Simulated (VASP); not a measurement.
# SnS2 in VASP: a series of runs

The runs below take SnS2 through single point, with PBEsol.

All numbers are computed with VASP 6.6.1; they aren't measurements. Logs are shortened: lines on timing, memory, paths and dates and some standing lists are left out, and cuts for length are marked.

**1. The slab as given**

The cell holds a slab with vacuum, 3 atoms: a = 3.639 Å, b = 3.639 Å, c = 14.934 Å, α = 90.00°, β = 90.00°, γ = 120.00°.

**2. Single point, PBEsol**

INCAR

```
PREC = Accurate
ENCUT = 400
EDIFF = 1E-5
ISMEAR = 0
SIGMA = 0.05
LREAL = F
LASPH = T
NELM = 120
ALGO = Normal
ISIF = 2
LWAVE = F
LCHARG = F
LDIPOL = T
IDIPOL = 3
DIPOL = 0.5 0.5 0.500
GGA = PS
NBANDS = 24
LVHAR = T
LVACPOTAV = T
```

KPOINTS

```
regular mesh
0
Gamma
  7 7 1
```

POSCAR

```
SnS2
1.0
    3.6390000000      0.0000000000      0.0000000000
   -1.8195000000      3.1514664400      0.0000000000
    0.0000000000      0.0000000000     14.9340000000
S Sn
2 1
Direct
    0.6666666667      0.3333333333      0.4017677782
    0.3333333333      0.6666666667      0.5982322218
    0.0000000000      0.0000000000      0.5000000000
```

Potentials or basis: VASP PAW PBE potentials, release 64 (S, Sn_d).

Run with:

```
$ cat potpaw_PBE.64/S/POTCAR potpaw_PBE.64/Sn_d/POTCAR > POTCAR
$ mpirun -np 1 vasp_std > vasp.out
```

OUTCAR:

```text
PREC = Accurate
   ENCUT = 400
   EDIFF = 1E-5
   ISMEAR = 0
   LREAL = F
   LASPH = T
   NELM = 120
   ISIF = 2
   GGA = PS

 Found      8 irreducible k-points:

 Following reciprocal coordinates:
            Coordinates               Weight
  0.000000  0.000000  0.000000      1.000000
  0.142857 -0.000000  0.000000      6.000000
  0.285714  0.000000  0.000000      6.000000
  0.428571 -0.000000  0.000000      6.000000
  0.142857  0.142857  0.000000      6.000000
  0.285714  0.142857  0.000000     12.000000
   k-points           NKPTS =      8   k-points in BZ     NKDIM =      8   number of bands    NBANDS=     24
   number of dos      NEDOS =    301   number of ions     NIONS =      3
   total plane-waves  NPLWV =  56448
   dimension x,y,z NGX =    24 NGY =   24 NGZ =   98
   dimension x,y,z NGXF=    48 NGYF=   48 NGZF=  196
   ions per type =               2   1
   NGX,Y,Z   is equivalent  to a cutoff of  10.96, 10.96, 10.91 a.u.
   NGXF,Y,Z  is equivalent  to a cutoff of  21.93, 21.93, 21.82 a.u.
 SYSTEM =  unknown system
   PREC   = accura    normal or accurate (medium, high low for compatibility)
   ISTART =      0    job   : 0-new  1-cont  2-samecut
   ICHARG =      2    charge: 1-file 2-atom 10-const
   ISPIN  =      1    spin polarized calculation?
   LNONCOLLINEAR =      F non collinear calculations
   LSORBIT =      F    spin-orbit coupling
   LASPH  =      T    aspherical Exc in radial PAW
   ENCUT  =  400.0 eV  29.40 Ry    5.42 a.u.   5.93  5.93 24.35*2*pi/ulx,y,z
   NELM   =    120;   NELMIN=  2; NELMDL= -5     # of ELM steps
   EDIFF  = 0.1E-04   stopping-criterion for ELM
   LREAL  =      F    real-space projection
   EDIFFG = 0.1E-03   stopping-criterion for IOM
   NSW    =      0    number of steps for IOM
   IBRION =     -1    ionic relax: 0-MD 1-quasi-New 2-CG
   NFREE  =      0    steps in history (QN), initial steepest desc. (CG)
   ISIF   =      2    stress and relaxation
   ISYM   =      2    0-nonsym 1-usesym 2-fastsym
   POTIM  = 0.5000    time-step for ionic-motion
   TEBEG  =    0.0;   TEEND  =   0.0 temperature during run
   PSTRESS=    0.0 pullay stress
   NELECT =      26.0000    total number of electrons
   NUPDOWN=      -1.0000    fix difference up-down
   EMIN   =  10.00;   EMAX   =-10.00  energy-range for DOS
   EFERMI =   0.00;   METHOD = LEGACY
   ISMEAR =     0;   SIGMA  =   0.05  broadening in eV -4-tet -1-fermi 0-gaus
   EFERMI_NEDOS =   21; number of points for ismear=-14 and -15
   IALGO  =     38    algorithm
   IMIX   =      4    mixing-type and parameters
     AMIX     =   0.40;   BMIX     =  1.00
     AMIX_MAG =   1.60;   BMIX_MAG =  1.00
  volume/ion in A,a.u.               =      57.09       385.25
  Fermi-wavevector in a.u.,A,eV,Ry     =   0.873325  1.650344 10.377105  0.762696
  Thomas-Fermi vector in A             =   1.992699
   LORBIT       =      0    0 simple, 1 ext, 2 COOP (PROOUT), +10 PAW based schemes
   GGA     = PS    functional components
   LHFCALC =     F    Hartree Fock is set to
   AEXX    =    0.0000 exact exchange contribution
   IVDW    =     0    specifies the selected vdW correction
   LEPSILON=     F    determine dielectric tensor
   LRPA    =     F    only Hartree local field effects (RPA)
 non-spin polarized calculation
 Gauss-broadening in eV      SIGMA  =   0.05
  energy-cutoff  :      400.00
  volume of cell :      171.27
 maximum number of plane-waves:      3140
 NGX is ok and might be reduce to    24
   NGX = 11   NGY = 11   NGZ = 49

 dipolmoment           0.000000      0.000000      0.000000 electrons x Angstroem

 number of electron      26.0000005 magnetization

 dipolmoment           0.000000      0.000000     -0.000000 electrons x Angstroem

 Free energy of the ion-electron system (eV)
  ---------------------------------------------------
  ext. energy  EPLUGINS =         0.00000000
  ---------------------------------------------------
  free energy    TOTEN  =       -14.23895890 eV

  energy without entropy =      -14.23895890  energy(sigma->0) =      -14.23895890

 E-fermi :  -2.0146     XC(G=0):  -4.5889

 val. band max:       -2.3216452920   @ k =   0.1429  -0.0000   0.0000
 cond. band min:      -0.6644412855   @ k =   0.4286  -0.0000   0.0000
 fundamental gap:      1.6572040065
 Fermi energy:        -2.0145511821

 k-point     1 :       0.0000    0.0000    0.0000
  band No.  band energies     occupation
      1     -23.0137      2.00000
      2     -23.0137      2.00000
      3     -22.9683      2.00000
      4     -22.9391      2.00000
      5     -22.9391      2.00000
      6     -15.9319      2.00000
[... 16 lines left out ...]
     23       7.2433      0.00000
     24       7.4587      0.00000

 k-point     2 :       0.1429   -0.0000    0.0000
  band No.  band energies     occupation
      1     -23.0273      2.00000
      2     -23.0016      2.00000
      3     -22.9591      2.00000
      4     -22.9467      2.00000
      5     -22.9378      2.00000
      6     -15.7003      2.00000
[... 16 lines left out ...]
     23       7.4730      0.00000
     24       7.5313      0.00000

 k-point     3 :       0.2857    0.0000    0.0000
  band No.  band energies     occupation
      1     -23.0630      2.00000
      2     -22.9835      2.00000
      3     -22.9670      2.00000
      4     -22.9301      2.00000
      5     -22.9256      2.00000
      6     -15.0465      2.00000
[... 16 lines left out ...]
     23       7.9101      0.00000
     24       8.5474      0.00000

 k-point     4 :       0.4286   -0.0000    0.0000
  band No.  band energies     occupation
      1     -23.0935      2.00000
      2     -22.9792      2.00000
      3     -22.9787      2.00000
      4     -22.9096      2.00000
      5     -22.9054      2.00000
      6     -14.1991      2.00000
[... 16 lines left out ...]
     23       8.7188      0.00000
     24       9.3076      0.00000

 k-point     5 :       0.1429    0.1429    0.0000
  band No.  band energies     occupation
      1     -23.0458      2.00000
      2     -22.9947      2.00000
      3     -22.9565      2.00000
      4     -22.9474      2.00000
      5     -22.9261      2.00000
      6     -15.2549      2.00000
[... 16 lines left out ...]
     23       7.8600      0.00000
     24       7.8707      0.00000

 k-point     6 :       0.2857    0.1429    0.0000
  band No.  band energies     occupation
      1     -23.0708      2.00000
      2     -22.9926      2.00000
      3     -22.9661      2.00000
      4     -22.9311      2.00000
      5     -22.9071      2.00000
      6     -14.4716      2.00000
[... 16 lines left out ...]
     23       8.3742      0.00000
     24       8.6545      0.00000

 [... further k-points ...]

------------------------ aborting loop because EDIFF is reached ----------------------------------------

  FORCE on cell =-STRESS in cart. coord.  units (eV):
  Direction    XX          YY          ZZ          XY          YZ          ZX
  --------------------------------------------------------------------------------------
  -------------------------------------------------------------------------------------
  Total        0.2520486      0.2520486      0.3523816      0.0000000      0.0000000      0.0000000
  in kB        2.3578920      2.3578920      3.2964984      0.0000000      0.0000000      0.0000000
  external PRESSURE =       2.6707608 kB  Pullay stress =       0.0000000 kB

 VOLUME and BASIS-vectors are now :
 -----------------------------------------------------------------------------
  energy-cutoff  :      400.00
  volume of cell :      171.27
      direct lattice vectors                 reciprocal lattice vectors
     3.639000000  0.000000000  0.000000000     0.274800769  0.158656298  0.000000000
    -1.819500000  3.151466440  0.000000000     0.000000000  0.317312597  0.000000000
     0.000000000  0.000000000 14.934000000     0.000000000  0.000000000  0.066961296

 POSITION                                       TOTAL-FORCE (eV/Angst)
 -----------------------------------------------------------------------------------
      1.81950      1.05049      6.00000        -0.000000     -0.000000     -0.107316
     -0.00000      2.10098      8.93400         0.000000      0.000000      0.107316
      0.00000      0.00000      7.46700         0.000000      0.000000     -0.000000
 -----------------------------------------------------------------------------------
    total drift:                               -0.000000     -0.000000      0.000000

  FREE ENERGIE OF THE ION-ELECTRON SYSTEM (eV)
  ---------------------------------------------------
  free  energy   TOTEN  =       -14.2389588985 eV

  energy  without entropy=      -14.2389588985  energy(sigma->0) =      -14.23895890

 vacuum level on the upper side and lower side of the slab         4.435         4.435
```

Wall time 8.1 s (1 thread of Intel Xeon 6975P-C (Granite Rapids), shared host); peak memory 0.22 GiB.

The run converged, but some of its settings lie outside the range that counts as converged, so its numbers aren't taken as properties of the slab.

Results:

* Free energy: -14.2390 eV
* Largest force: 0.107 eV/Å
* Band gap on the k mesh: 1.66 eV, indirect (least direct gap 1.91 eV)
* Ionisation potential of the upper face: 6.76 eV

Caveat: the PAW data sets were made with another functional, which shifts forces and pressure a little; spin-orbit coupling is left out, which moves the levels of the heavy elements.

**3. Single point, PBEsol**

This run uses another cell than the first one, of 68.56 Å³/atom, 1.201 times its volume.

INCAR

```
PREC = Accurate
ENCUT = 400
EDIFF = 1E-7
ISMEAR = 0
SIGMA = 0.05
LREAL = F
LASPH = T
NELM = 120
ALGO = Normal
ISIF = 2
LWAVE = F
LCHARG = F
GGA = PS
NBANDS = 24
LVHAR = T
LVACPOTAV = T
IDIPOL = 3
```

KPOINTS is that of step 2.

POSCAR

```
SnS2
1.0
    3.6390000000      0.0000000000      0.0000000000
   -1.8195000000      3.1514664400      0.0000000000
    0.0000000000      0.0000000000     17.9340000000
S Sn
2 1
Direct
    0.6666666667      0.3333333333      0.4182000669
    0.3333333333      0.6666666667      0.5817999331
    0.0000000000      0.0000000000      0.5000000000
```

Potentials or basis: VASP PAW PBE potentials, release 64 (S, Sn_d).

Run with:

```
$ cat potpaw_PBE.64/S/POTCAR potpaw_PBE.64/Sn_d/POTCAR > POTCAR
$ mpirun -np 1 vasp_std > vasp.out
```

OUTCAR:

```text
PREC = Accurate
   ENCUT = 400
   EDIFF = 1E-7
   ISMEAR = 0
   LREAL = F
   LASPH = T
   NELM = 120
   ISIF = 2
   GGA = PS

 Found      8 irreducible k-points:

 Following reciprocal coordinates:
            Coordinates               Weight
  0.000000  0.000000  0.000000      1.000000
  0.142857 -0.000000  0.000000      6.000000
  0.285714  0.000000  0.000000      6.000000
  0.428571 -0.000000  0.000000      6.000000
  0.142857  0.142857  0.000000      6.000000
[... 243 lines left out ...]

  FORCE on cell =-STRESS in cart. coord.  units (eV):
  Direction    XX          YY          ZZ          XY          YZ          ZX
  --------------------------------------------------------------------------------------
  -------------------------------------------------------------------------------------
  Total        0.2500753      0.2500753      0.2904140     -0.0000000     -0.0000000      0.0000000
  in kB        1.9480922      1.9480922      2.2623310     -0.0000000     -0.0000000      0.0000000
  external PRESSURE =       2.0528385 kB  Pullay stress =       0.0000000 kB

 VOLUME and BASIS-vectors are now :
 -----------------------------------------------------------------------------
  energy-cutoff  :      400.00
  volume of cell :      205.67
      direct lattice vectors                 reciprocal lattice vectors
     3.639000000  0.000000000  0.000000000     0.274800769  0.158656298  0.000000000
    -1.819500000  3.151466440  0.000000000     0.000000000  0.317312597  0.000000000
     0.000000000  0.000000000 17.934000000     0.000000000  0.000000000  0.055760009

 POSITION                                       TOTAL-FORCE (eV/Angst)
 -----------------------------------------------------------------------------------
      1.81950      1.05049      7.50000        -0.000000      0.000000     -0.107995
     -0.00000      2.10098     10.43400         0.000000     -0.000000      0.107995
      0.00000      0.00000      8.96700         0.000000      0.000000      0.000000
 -----------------------------------------------------------------------------------
    total drift:                               -0.000000     -0.000000      0.000000

  FREE ENERGIE OF THE ION-ELECTRON SYSTEM (eV)
  ---------------------------------------------------
  free  energy   TOTEN  =       -14.2387604302 eV

  energy  without entropy=      -14.2387604302  energy(sigma->0) =      -14.23876043
```

OSZICAR:

```text
N       E                     dE             d eps       ncg     rms          rms(c)
DAV:   1     0.168652551769E+03    0.16865E+03   -0.99615E+03   424   0.764E+02
DAV:   2     0.588992172252E+01   -0.16276E+03   -0.15734E+03   480   0.209E+02
DAV:   3    -0.140618727902E+02   -0.19952E+02   -0.19810E+02   504   0.835E+01
[... 16 lines left out ...]
DAV:  20    -0.142387584506E+02   -0.26797E-05   -0.42532E-08   368   0.932E-04    0.599E-04
DAV:  21    -0.142387601065E+02   -0.16559E-05   -0.33427E-08   360   0.725E-04    0.334E-04
DAV:  22    -0.142387602621E+02   -0.15562E-06   -0.13639E-09   392   0.188E-04    0.293E-04
DAV:  23    -0.142387604228E+02   -0.16065E-06   -0.20593E-09   344   0.163E-04    0.522E-05
DAV:  24    -0.142387604302E+02   -0.74724E-08   -0.67369E-11   352   0.855E-05
   1 F= -.14238760E+02 E0= -.14238760E+02  d E =-.756605E-19
```

stdout:

```text
POSCAR found type information on POSCAR S Sn
 POSCAR found :  2 types and       3 ions
 scaLAPACK will be used
 -----------------------------------------------------------------------------
|                                                                             |
|                                                                             |
|     You enforced a specific xc type in the INCAR file but a different       |
|     I HOPE YOU KNOW WHAT YOU ARE DOING!                                     |
|                                                                             |
 -----------------------------------------------------------------------------

 LDA part: xc-table for (Slater+PW92), standard interpolation
 POSCAR, INCAR and KPOINTS ok, starting setup
 FFT: planning ... GRIDC
 FFT: planning ... GRID_SOFT
 FFT: planning ... GRID
 WAVECAR not read
 entering main loop
```

It took 19 s on 1 thread of Intel Xeon 6975P-C (Granite Rapids), shared host; peak memory 0.24 GiB.

These settings aren't checked as converged: the numbers below hold their error.

What came out:

* Free energy: -14.2388 eV
* Largest force: 0.108 eV/Å
* Band gap on the k mesh: 1.66 eV, indirect (least direct gap 1.91 eV)

Caveat: the PAW data sets were made with another functional, which shifts forces and pressure a little; spin-orbit coupling is left out, which moves the levels of the heavy elements.

**4. Single point, PBEsol**

This run uses another cell than the first one, of 80.03 Å³/atom, 1.402 times its volume.

Changes to INCAR since step 3:

```diff
@@ -12,2 +12,5 @@
 LCHARG = F
+LDIPOL = T
+IDIPOL = 3
+DIPOL = 0.5 0.5 0.500
 GGA = PS
@@ -16,2 +19 @@
 LVACPOTAV = T
-IDIPOL = 3
```

KPOINTS is that of step 3.

POSCAR

```
SnS2
1.0
    3.6390000000      0.0000000000      0.0000000000
   -1.8195000000      3.1514664400      0.0000000000
    0.0000000000      0.0000000000     20.9340000000
S Sn
2 1
Direct
    0.6666666667      0.3333333333      0.4299226139
    0.3333333333      0.6666666667      0.5700773861
    0.0000000000      0.0000000000      0.5000000000
```

Run with:

```
$ cat potpaw_PBE.64/S/POTCAR potpaw_PBE.64/Sn_d/POTCAR > POTCAR
$ mpirun -np 1 vasp_std > vasp.out
```

Wall time 22 s (1 thread of Intel Xeon 6975P-C (Granite Rapids), shared host); peak memory 0.26 GiB.

These settings aren't checked as converged: the numbers below hold their error.

Results:

* Free energy: -14.2385 eV
* Largest force: 0.108 eV/Å
* Band gap on the k mesh: 1.66 eV, indirect (least direct gap 1.91 eV)
* Ionisation potential of the upper face: 6.74 eV

Caveat: the PAW data sets were made with another functional, which shifts forces and pressure a little; spin-orbit coupling is left out, which moves the levels of the heavy elements.
